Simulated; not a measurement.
# TaC (Fm-3m): a series of runs

One crystal, TaC, is run at these levels: PBE; tasks: single point.

All numbers are computed with an electronic-structure code; they aren't measurements. Logs are shortened: lines on timing, memory, paths and dates and some standing lists are left out, and cuts for length are marked.

**1. The crystal as given**

Symmetry: Fm-3m, No. 225, cubic system. Conventional cell: a = 4.446 Å, b = 4.446 Å, c = 4.446 Å, α = 90.00°, β = 90.00°, γ = 90.00°. Ta (site symmetry m-3m) has 6 C at 2.22 Å as nearest neighbours. Around C (site symmetry m-3m) lie 6 Ta at 2.22 Å.

**2. Single point, PBE**

File input.yaml:

```yaml
crystal:
  lattice:
    - [0.0, 2.223, 2.223]
    - [2.223, 0.0, 2.223]
    - [2.223, 2.223, 0.0]
  atoms:
    - { symbol: Ta, position: [0.0, 0.0, 0.0] }
    - { symbol: C, position: [0.5, 0.5, 0.5] }
hamiltonian:
  xc: pbe
  pseudopotentials: { kind: paw }
kpoints:
  mp_grid: { grid: [10, 10, 10] }
scf:
  occupations: { method: gaussian, width: 0.02 }
output:
  forces: true
  stress: true
  eigenvalues: true
```

Potentials or basis: built-in PAW.

On the command line:

```sh
$ dft run input.yaml --threads 2 --pin off --max-ram 5632MiB --backend cpu --events-out ev --progress --plain --runs-dir out
```

Log:

```text
Warning: RAYON_NUM_THREADS=2 ignored (pool sized by the plan → 2); use --threads N
Engine: dft, x86_64-unknown-linux-gnu
Pseudopotentials: kind: paw
Pseudopotential: Ta, paw, valence charge 13, recommended cutoff 420 eV (normal), Ta.paw
Pseudopotential: C, paw, valence charge 4, recommended cutoff 420 eV (normal), C.paw
Functional definition: PBE
  parameter kappa = 0.804
  parameter beta = 0.06672455060314922
  exchange = pbe_x(kappa = kappa, mu = beta*pi^2/3)
  correlation = pbe_c(beta = beta)
Crystal: 2 atoms, lattice volume = 21.971 Å³
Basis set: ecut = 420 eV, 411 PW (Γ), exchange–correlation on 48×48×48 points (8 copies of the dense FFT grid, shifted against one another)
Bands: 13, of which v1, the nominal top of the filled ones, is band 9 counted from 1 (8 counted from 0)
Symmetry: 48 space group operations
Space group: Fm-3m (ITA 225), of the structure as read, at distance tolerance 2.8e-5 Å
k-points: 47 of 1000
Non-local potential: Ta, projectors of the file, l = 0: 3, l = 1: 2, l = 2: 2, l = 3: 1
Non-local potential: C, projectors of the file, l = 0: 2, l = 1: 2, l = 2: 1
PAW form: soft (Blöchl's): semilocal exchange-correlation on the pseudo side does not see the compensation charge
PAW one-centre angular grid: Ta, 590 points (default); XC on 64 Gauss nodes
PAW one-centre angular grid: C, 110 points (default); XC on 64 Gauss nodes
Initial density: superposition of atomic densities (neutral atoms: chi_scale 0, normalization atom), corrected by the library's trained network
Initial wavefunctions: pseudopotential atomic-orbital guess
Functional: x = pbe(κ = 0.804, μ = 0.2195149727645171), c = pbe(β = 0.06672455060314922)
SCF iter   1: F=—  HF=-10184.386699 eV  |F-HF|=—  |Δ(HF+E_count)|=         —  Δρ=1.77e-3  dr2=3.40e-4  ethr=1.77e-3  ⟨swp⟩=6.1  Hψ=3255  notcnv=0
preconditioner: auto → none  [insulator: Δε(μ)=0.192 eV  Ē_g=10.391 eV  σ=0.020 eV  W_gap=0.62  n_scr=8 (ndim 8)  ℏωp=23.8 eV  f_vac=0.000  D(μ)=0.86/eV (n_scr^D=8)  ε∞_Penn≈6.2]
SCF iter   2: F=—  HF=-10184.387026 eV  |F-HF|=—  |Δ(HF+E_count)|=   3.27e-4  Δρ=9.39e-4  dr2=8.03e-5  ethr=2.00e-6  ⟨swp⟩=2.4  Hψ=1447  notcnv=0  defer=8
SCF iter   3: F=—  HF=-10184.387113 eV  |F-HF|=—  |Δ(HF+E_count)|=   8.69e-5  Δρ=1.68e-4  dr2=2.41e-6  ethr=4.72e-7  ⟨swp⟩=2.0  Hψ=803  notcnv=0  defer=8
SCF iter   4: F=—  HF=-10184.387112 eV  |F-HF|=—  |Δ(HF+E_count)|=   8.95e-7  Δρ=5.63e-5  dr2=2.03e-7  ethr=1.42e-8  ⟨swp⟩=2.4  Hψ=990  notcnv=0  defer=8
iter 5 did not close the SCF: its close was put off for the readings that it lacked (scf_convergence_deferred on its scf_iter line)
SCF iter   5: F=-10184.387112 eV  HF=-10184.387112 eV  |F-HF|=1.04e-10  |Δ(HF+E_count)|=   3.37e-8  Δρ=6.80e-6  dr2=2.80e-9  ethr=1.19e-9  ⟨swp⟩=2.1  Hψ=990  notcnv=0  defer=8
SCF iter   6: F=-10184.387112 eV  HF=-10184.387112 eV  |F-HF|=1.82e-12  |Δ(HF+E_count)|=  3.31e-10  Δρ=1.57e-7  dr2=1.68e-12  ethr=1.65e-11  ⟨swp⟩=2.2  Hψ=2068  notcnv=0
SCF 1 converged in 6 iterations: F = -10184.387112 eV  dr2 = 1.68e-12
SCF converged after 6 iterations
Free energy (F): -10184.387112 eV
Harris-Foulkes:  -10184.387112 eV  (|F-HF|=1.82e-12)
Internal energy: -10184.386941 eV  (E = F + TS)
E sigma→0 (E₀):  -10184.387026 eV
Entropy (-TS):   -0.000172 eV (-0.086 meV/atom)
Fermi energy:    20.079931 eV
--- Per-component energies (eV) ---
  E_band       = -62.008211
  E_kinetic    = 457.759998
  E_local      = -548.834130  (includes V_loc(G=0)·N_el)
  E_nonlocal   = 41.115535
  E_hartree    = 187.089519
  E_xc         = -268.375154
  E_vxc        = -266.105299  (∫ρ·V_xc dr)
  E_paw        = -8496.044825  (= ΣΔE_a)
  E_vpaw       = -120.123499  (= ΣTr[D̂ρ^β])
  E_aug_tail   = 0.000142  (compensation charges beyond the density's cutoff)
  E_ewald      = -1557.098026
  E_smearing   = -0.000172  (= −TS)
  E_closure    = 0.000000  (closes the sum)
  Σ components = -10184.387112   (vs F -10184.387112, Δ=0.00e0)
--- Forces (eV/Å), atoms counted from 1 ---
  atom   1  Ta    -0.00000000     0.00000000    -0.00000000
  atom   2  C      0.00000000    -0.00000000    -0.00000000
  max |Σ_I F_I| component: 1.10e-30 eV/Å
--- Stress (GPa, compression-positive) ---
        6.603839      -0.000000       0.000000
        0.000000       6.603839       0.000000
        0.000000       0.000000       6.603839
  P = ⅓ Tr σ = 6.6038 GPa (66.038 kbar)
--- Band table (eV; the first three rows and the last of 47) ---
  k-point 0: bands = ["-48.5658", "-14.8360", "-14.8360", "-14.8360", "5.3130", "18.8190", "18.8190", "18.8190", "19.6575", "19.6575", "19.6575", "20.8330", "20.8330"]
  k-point 1: bands = ["-48.5613", "-14.9103", "-14.8435", "-14.8435", "5.5936", "17.6046", "18.0494", "18.0494", "19.3666", "19.3666", "20.2995", "22.4537", "22.4537"]
  k-point 2: bands = ["-48.5493", "-15.1000", "-14.8627", "-14.8627", "6.3811", "15.8077", "16.6263", "16.6263", "20.0754", "20.0754", "20.8752", "24.7747", "24.7747"]
  k-point 46: bands = ["-48.5019", "-15.3533", "-15.2310", "-15.1016", "8.1953", "15.1124", "15.1413", "15.2003", "20.8317", "22.6798", "24.3219", "25.0418", "26.7151"]
```

Run time: 0.45 s. Hardware: 2 threads of Intel Xeon 6975P-C (Granite Rapids), shared host; peak memory 0.33 GiB.

What came out:

```yaml
Free_energy: -10184.3871 eV
Pressure: 6.6 GPa
Band_gap_on_the_k_mesh: none (metal or under the smearing width)
```

Levels at points of the mesh, in eV from the Fermi level:
```tsv
k point	band 7	band 8	band 9	band 10	band 11	band 12
(0.00, 0.00, 0.00)	-1.26	-1.26	-0.42	-0.42	-0.42	0.75
(0.00, 0.00, -0.50)	-5.45	-5.45	2.84	2.84	3.82	5.44
(0.00, -0.50, -0.50)	-4.50	-1.70	-1.70	2.73	4.23	4.23
```

Caveat: the pressure holds a Pulay correction of +0.3 GPa for the finite cutoff. Spin-orbit coupling is left out, which matters for the levels of Ta.

**3. Single point, PBE**

Changes to input.yaml since step 2:

```diff
@@ -14,3 +14,3 @@
 scf:
-  occupations: { method: gaussian, width: 0.02 }
+  occupations: { method: gaussian, width: 0.021 }
 output:
@@ -19 +19,5 @@
   eigenvalues: true
+  write_density: true
+  write_potential: true
+  elf: true
+  volumetric_format: npy
```

Potentials or basis: built-in PAW.

On the command line:

```sh
$ dft run input.yaml --threads 2 --pin off --max-ram 5632MiB --backend cpu --events-out ev --progress --plain --runs-dir out
```

It took 0.57 s on 2 threads of Intel Xeon 6975P-C (Granite Rapids), shared host; peak memory 0.33 GiB.

It converged, with:

```
Free energy            : -10184.3871 eV
Pressure               : 6.6 GPa
Band gap on the k mesh : none (metal or under the smearing width)
```

Levels at points of the mesh, in eV from the Fermi level:
| k point | band 6 | band 7 | band 8 | band 9 | band 10 | band 11 | band 12 | band 13 |
| --- | --- | --- | --- | --- | --- | --- | --- | --- |
| (0.00, 0.00, 0.00) | -1.26 | -1.26 | -1.26 | -0.42 | -0.42 | -0.42 | 0.75 | 0.75 |
| (0.00, 0.00, -0.50) | -8.70 | -5.45 | -5.45 | 2.84 | 2.84 | 3.82 | 5.44 | 10.11 |
| (0.00, -0.50, -0.50) | -4.56 | -4.50 | -1.70 | -1.70 | 2.73 | 4.23 | 4.23 | 7.06 |

Caveat: the pressure holds a Pulay correction of +0.3 GPa for the finite cutoff. Spin-orbit coupling is left out, which matters for the levels of Ta.

**4. Single point, PBE**

Changes to input.yaml since step 3:

```diff
@@ -14,3 +14,3 @@
 scf:
-  occupations: { method: gaussian, width: 0.021 }
+  occupations: { method: gaussian, width: 0.022 }
 output:
@@ -19,5 +19 @@
   eigenvalues: true
-  write_density: true
-  write_potential: true
-  elf: true
-  volumetric_format: npy
```

On the command line:

```sh
$ dft run input.yaml --threads 2 --pin off --max-ram 5632MiB --backend cpu --events-out ev --progress --plain --runs-dir out
```

It took 0.45 s on 2 threads of Intel Xeon 6975P-C (Granite Rapids), shared host; peak memory 0.34 GiB.

Results (log left out):

```yaml
Free_energy: -10184.3871 eV
Pressure: 6.6 GPa
Band_gap_on_the_k_mesh: none (metal or under the smearing width)
```

Levels at points of the mesh, in eV from the Fermi level:
| k point | band 5 | band 6 | band 7 | band 8 | band 9 | band 10 | band 11 | band 12 | band 13 |
| --- | --- | --- | --- | --- | --- | --- | --- | --- | --- |
| (0.00, 0.00, 0.00) | -14.77 | -1.26 | -1.26 | -1.26 | -0.42 | -0.42 | -0.42 | 0.75 | 0.75 |
| (0.00, 0.00, -0.50) | -10.30 | -8.70 | -5.45 | -5.45 | 2.84 | 2.84 | 3.82 | 5.44 | 10.11 |
| (0.00, -0.50, -0.50) | -12.69 | -4.56 | -4.50 | -1.70 | -1.70 | 2.73 | 4.23 | 4.23 | 7.06 |

Caveat: the pressure holds a Pulay correction of +0.3 GPa for the finite cutoff. Spin-orbit coupling is left out, which matters for the levels of Ta.

**5. Single point, PBE**

Changes to input.yaml since step 4:

```diff
@@ -14,3 +14,3 @@
 scf:
-  occupations: { method: gaussian, width: 0.022 }
+  occupations: { method: gaussian, width: 0.023 }
 output:
```

Potentials or basis: built-in PAW.

On the command line:

```sh
$ dft run input.yaml --threads 2 --pin off --max-ram 5632MiB --backend cpu --events-out ev --progress --plain --runs-dir out
```

Log:

```text
Warning: RAYON_NUM_THREADS=2 ignored (pool sized by the plan → 2); use --threads N
Engine: dft, x86_64-unknown-linux-gnu
Pseudopotentials: kind: paw
Pseudopotential: Ta, paw, valence charge 13, recommended cutoff 420 eV (normal), Ta.paw
Pseudopotential: C, paw, valence charge 4, recommended cutoff 420 eV (normal), C.paw
Functional definition: PBE
  parameter kappa = 0.804
  parameter beta = 0.06672455060314922
  exchange = pbe_x(kappa = kappa, mu = beta*pi^2/3)
  correlation = pbe_c(beta = beta)
Crystal: 2 atoms, lattice volume = 21.971 Å³
Basis set: ecut = 420 eV, 411 PW (Γ), exchange–correlation on 48×48×48 points (8 copies of the dense FFT grid, shifted against one another)
Bands: 13, of which v1, the nominal top of the filled ones, is band 9 counted from 1 (8 counted from 0)
Symmetry: 48 space group operations
Space group: Fm-3m (ITA 225), of the structure as read, at distance tolerance 2.8e-5 Å
k-points: 47 of 1000
Non-local potential: Ta, projectors of the file, l = 0: 3, l = 1: 2, l = 2: 2, l = 3: 1
Non-local potential: C, projectors of the file, l = 0: 2, l = 1: 2, l = 2: 1
PAW form: soft (Blöchl's): semilocal exchange-correlation on the pseudo side does not see the compensation charge
PAW one-centre angular grid: Ta, 590 points (default); XC on 64 Gauss nodes
PAW one-centre angular grid: C, 110 points (default); XC on 64 Gauss nodes
Initial density: superposition of atomic densities (neutral atoms: chi_scale 0, normalization atom), corrected by the library's trained network
Initial wavefunctions: pseudopotential atomic-orbital guess
Functional: x = pbe(κ = 0.804, μ = 0.2195149727645171), c = pbe(β = 0.06672455060314922)
SCF iter   1: F=—  HF=-10184.386779 eV  |F-HF|=—  |Δ(HF+E_count)|=         —  Δρ=1.77e-3  dr2=3.40e-4  ethr=1.77e-3  ⟨swp⟩=6.1  Hψ=3273  notcnv=0
preconditioner: auto → none  [insulator: Δε(μ)=0.192 eV  Ē_g=10.391 eV  σ=0.023 eV  W_gap=0.62  n_scr=8 (ndim 8)  ℏωp=23.8 eV  f_vac=0.000  D(μ)=0.75/eV (n_scr^D=8)  ε∞_Penn≈6.2]
SCF iter   2: F=—  HF=-10184.387052 eV  |F-HF|=—  |Δ(HF+E_count)|=   2.73e-4  Δρ=9.37e-4  dr2=8.02e-5  ethr=2.00e-6  ⟨swp⟩=2.4  Hψ=1393  notcnv=0  defer=8
SCF iter   3: F=—  HF=-10184.387139 eV  |F-HF|=—  |Δ(HF+E_count)|=   8.73e-5  Δρ=1.64e-4  dr2=2.33e-6  ethr=4.72e-7  ⟨swp⟩=2.0  Hψ=795  notcnv=0  defer=8
SCF iter   4: F=—  HF=-10184.387138 eV  |F-HF|=—  |Δ(HF+E_count)|=   8.82e-7  Δρ=5.39e-5  dr2=1.88e-7  ethr=1.37e-8  ⟨swp⟩=2.3  Hψ=980  notcnv=0  defer=8
iter 5 did not close the SCF: its close was put off for the readings that it lacked (scf_convergence_deferred on its scf_iter line)
SCF iter   5: F=-10184.387138 eV  HF=-10184.387138 eV  |F-HF|=4.91e-11  |Δ(HF+E_count)|=   2.70e-8  Δρ=6.60e-6  dr2=2.69e-9  ethr=1.10e-9  ⟨swp⟩=2.2  Hψ=991  notcnv=0  defer=8
SCF iter   6: F=-10184.387138 eV  HF=-10184.387138 eV  |F-HF|=0.00e0  |Δ(HF+E_count)|=  2.82e-10  Δρ=1.76e-7  dr2=2.00e-12  ethr=1.58e-11  ⟨swp⟩=2.2  Hψ=2072  notcnv=0
SCF 1 converged in 6 iterations: F = -10184.387138 eV  dr2 = 2.00e-12
SCF converged after 6 iterations
Free energy (F): -10184.387138 eV
Harris-Foulkes:  -10184.387138 eV  (|F-HF|=0.00e0)
Internal energy: -10184.386941 eV  (E = F + TS)
E sigma→0 (E₀):  -10184.387039 eV
Entropy (-TS):   -0.000197 eV (-0.099 meV/atom)
Fermi energy:    20.080607 eV
--- Per-component energies (eV) ---
  E_band       = -62.008214
  E_kinetic    = 457.760000
  E_local      = -548.834134  (includes V_loc(G=0)·N_el)
  E_nonlocal   = 41.115535
  E_hartree    = 187.089521
  E_xc         = -268.375154
  E_vxc        = -266.105300  (∫ρ·V_xc dr)
  E_paw        = -8496.044825  (= ΣΔE_a)
  E_vpaw       = -120.123500  (= ΣTr[D̂ρ^β])
  E_aug_tail   = 0.000142  (compensation charges beyond the density's cutoff)
  E_ewald      = -1557.098026
  E_smearing   = -0.000197  (= −TS)
  E_closure    = 0.000000  (closes the sum)
  Σ components = -10184.387138   (vs F -10184.387138, Δ=0.00e0)
--- Forces (eV/Å), atoms counted from 1 ---
  atom   1  Ta    -0.00000000     0.00000000     0.00000000
  atom   2  C      0.00000000    -0.00000000     0.00000000
  max |Σ_I F_I| component: 4.14e-30 eV/Å
--- Stress (GPa, compression-positive) ---
        6.603839      -0.000000       0.000000
       -0.000000       6.603839       0.000000
       -0.000000      -0.000000       6.603839
  P = ⅓ Tr σ = 6.6038 GPa (66.038 kbar)
--- Band table (eV; the first three rows and the last of 47) ---
  k-point 0: bands = ["-48.5658", "-14.8360", "-14.8360", "-14.8360", "5.3130", "18.8190", "18.8190", "18.8190", "19.6575", "19.6575", "19.6575", "20.8330", "20.8330"]
  k-point 1: bands = ["-48.5613", "-14.9103", "-14.8435", "-14.8435", "5.5936", "17.6046", "18.0494", "18.0494", "19.3666", "19.3666", "20.2995", "22.4537", "22.4537"]
  k-point 2: bands = ["-48.5493", "-15.1000", "-14.8627", "-14.8627", "6.3811", "15.8077", "16.6263", "16.6263", "20.0754", "20.0754", "20.8752", "24.7747", "24.7747"]
  k-point 46: bands = ["-48.5019", "-15.3533", "-15.2310", "-15.1016", "8.1953", "15.1124", "15.1413", "15.2003", "20.8317", "22.6798", "24.3219", "25.0418", "26.7151"]
```

Run time: 0.47 s. Hardware: 2 threads of Intel Xeon 6975P-C (Granite Rapids), shared host; peak memory 0.34 GiB.

What came out:

* Free energy: -10184.3871 eV
* Pressure: 6.6 GPa
* Band gap on the k mesh: none (metal or under the smearing width)

Caveat: the pressure holds a Pulay correction of +0.3 GPa for the finite cutoff. The run has no spin-orbit coupling, so splittings on Ta are missing.

**6. Single point, PBE**

Changes to input.yaml since step 5:

```diff
@@ -14,3 +14,3 @@
 scf:
-  occupations: { method: gaussian, width: 0.023 }
+  occupations: { method: gaussian, width: 0.024 }
 output:
```

Potentials or basis: built-in PAW.

On the command line:

```sh
$ dft run input.yaml --threads 2 --pin off --max-ram 5632MiB --backend cpu --events-out ev --progress --plain --runs-dir out
```

Log:

```text
Warning: RAYON_NUM_THREADS=2 ignored (pool sized by the plan → 2); use --threads N
Engine: dft, x86_64-unknown-linux-gnu
Pseudopotentials: kind: paw
Pseudopotential: Ta, paw, valence charge 13, recommended cutoff 420 eV (normal), Ta.paw
Pseudopotential: C, paw, valence charge 4, recommended cutoff 420 eV (normal), C.paw
Functional definition: PBE
  parameter kappa = 0.804
  parameter beta = 0.06672455060314922
  exchange = pbe_x(kappa = kappa, mu = beta*pi^2/3)
  correlation = pbe_c(beta = beta)
Crystal: 2 atoms, lattice volume = 21.971 Å³
Basis set: ecut = 420 eV, 411 PW (Γ), exchange–correlation on 48×48×48 points (8 copies of the dense FFT grid, shifted against one another)
Bands: 13, of which v1, the nominal top of the filled ones, is band 9 counted from 1 (8 counted from 0)
Symmetry: 48 space group operations
Space group: Fm-3m (ITA 225), of the structure as read, at distance tolerance 2.8e-5 Å
k-points: 47 of 1000
[... 24 lines left out ...]
Fermi energy:    20.080832 eV
--- Per-component energies (eV) ---
  E_band       = -62.008213
  E_kinetic    = 457.760000
  E_local      = -548.834132  (includes V_loc(G=0)·N_el)
  E_nonlocal   = 41.115535
  E_hartree    = 187.089520
  E_xc         = -268.375154
  E_vxc        = -266.105300  (∫ρ·V_xc dr)
  E_paw        = -8496.044825  (= ΣΔE_a)
  E_vpaw       = -120.123499  (= ΣTr[D̂ρ^β])
  E_aug_tail   = 0.000142  (compensation charges beyond the density's cutoff)
  E_ewald      = -1557.098026
  E_smearing   = -0.000206  (= −TS)
  E_closure    = 0.000000  (closes the sum)
  Σ components = -10184.387146   (vs F -10184.387146, Δ=0.00e0)
--- Forces (eV/Å), atoms counted from 1 ---
  atom   1  Ta    -0.00000000    -0.00000000    -0.00000000
  atom   2  C      0.00000000     0.00000000     0.00000000
  max |Σ_I F_I| component: 3.62e-30 eV/Å
--- Stress (GPa, compression-positive) ---
        6.603839      -0.000000       0.000000
       -0.000000       6.603839       0.000000
        0.000000      -0.000000       6.603839
  P = ⅓ Tr σ = 6.6038 GPa (66.038 kbar)
--- Band table (eV; the first three rows and the last of 47) ---
  k-point 0: bands = ["-48.5658", "-14.8360", "-14.8360", "-14.8360", "5.3130", "18.8190", "18.8190", "18.8190", "19.6575", "19.6575", "19.6575", "20.8330", "20.8330"]
  k-point 1: bands = ["-48.5613", "-14.9103", "-14.8435", "-14.8435", "5.5936", "17.6046", "18.0494", "18.0494", "19.3666", "19.3666", "20.2995", "22.4537", "22.4537"]
  k-point 2: bands = ["-48.5493", "-15.1000", "-14.8627", "-14.8627", "6.3811", "15.8077", "16.6263", "16.6263", "20.0754", "20.0754", "20.8752", "24.7747", "24.7747"]
  k-point 46: bands = ["-48.5019", "-15.3533", "-15.2310", "-15.1016", "8.1953", "15.1124", "15.1413", "15.2003", "20.8317", "22.6798", "24.3219", "25.0418", "26.7151"]
```

Run time: 0.49 s. Hardware: 2 threads of Intel Xeon 6975P-C (Granite Rapids), shared host; peak memory 0.33 GiB.

What came out:

- Free energy: -10184.3871 eV
- Pressure: 6.6 GPa
- Band gap on the k mesh: none (metal or under the smearing width)

Caveat: the pressure holds a Pulay correction of +0.3 GPa for the finite cutoff.

**7. The runs side by side**

| smearing | gap on the mesh (eV) | pressure (GPa) |
| --- | --- | --- |
| gaussian 0.02 eV | none | 6.6 |
| gaussian 0.021 eV | none | 6.6 |
| gaussian 0.022 eV | none | 6.6 |
| gaussian 0.023 eV | none | 6.6 |
| gaussian 0.024 eV | none | 6.6 |

Alike in all rows: task single point; level PBE; potentials or basis built-in PAW; no spin polarisation; cell as given; k mesh 10 × 10 × 10; cutoff (eV) 420.

Every run on the cell as given and a fine mesh finds a metal.

Absolute energies hang on the potentials; compare differences alone.
